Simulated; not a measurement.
**Equation of state of Sb₂Rh**

A database entry relaxed whole under r2SCAN (P2_1/c):

```
CELL_PARAMETERS angstrom
6.66336 0.00000 0.03809
0.00000 6.60881 0.00000
-3.00409 0.00000 6.02738
ATOMIC_POSITIONS crystal
Sb 0.15060 0.63625 0.37183
Sb 0.84940 0.13625 0.12817
Sb 0.84940 0.36375 0.62817
Sb 0.15060 0.86375 0.87183
Sb 0.34503 0.36203 0.17456
Sb 0.65497 0.86203 0.32544
Sb 0.65497 0.63797 0.82544
Sb 0.34503 0.13797 0.67456
Rh 0.27085 0.00000 0.28595
Rh 0.72915 0.50000 0.21405
Rh 0.72915 0.00000 0.71405
Rh 0.27085 0.50000 0.78595
```

The cell was scaled uniformly, its shape held, and the atoms relaxed at each volume with plane-wave PAW DFT (r2SCAN, 500 eV, 5×5×5 Γ-centred mesh, fermi-dirac occupations of width 0.100 eV; no spin, no spin-orbit coupling). One row is withheld.

```
volume (Å³/atom)  energy over the lowest (meV/atom)  pressure (GPa)
          20.851                               31.8            8.26
          21.295                                  ?               ?
          21.738                                3.1            2.42
          22.182                                0.0           -0.02
          22.626                                3.3           -2.19
          23.069                               12.2           -4.11
          23.513                               26.2           -5.81
```

Fit the pressures of the other rows to the third-order Birch-Murnaghan form.

With f = [(V₀/V)^(2/3) − 1]/2 and P = 3B₀f(1 + 2f)^(5/2)[1 + 3(B₀′ − 4)f/2], least squares gives V₀ = 22.18 Å³ an atom, B₀ = 115 GPa and B₀′ = 5.0; the rows miss the fit by less than 0.01 GPa. The slope of the energies differs from these pressures by 0.06 GPa, since they are taken to zero smearing while pressures follow the free energy.

What does the withheld row hold?

The fit gives 5.16 GPa at 21.295 Å³; the run gave 5.17 GPa and 13.4 meV an atom.

Caveats: the shape of the cell was held, so B₀ is an upper bound where the axes differ in stiffness; 0 K, fixed nuclei; the symmetry was kept, and this need not be the phase that is stable at 0 K; one mesh for all volumes; pressure is positive in compression.

Run times: 8 timed runs behind this (inputs of 12 atoms) needed 58 to 87 s of wall time each (median 68 s), on 4 threads of AMD EPYC 9R45 (Zen 5). Launch command: `dft run input.yaml --threads 4 --pin off --max-ram 10240MiB --backend cpu --events-out ev --progress --plain --runs-dir out`. The hosts were shared, and the program was a development build.
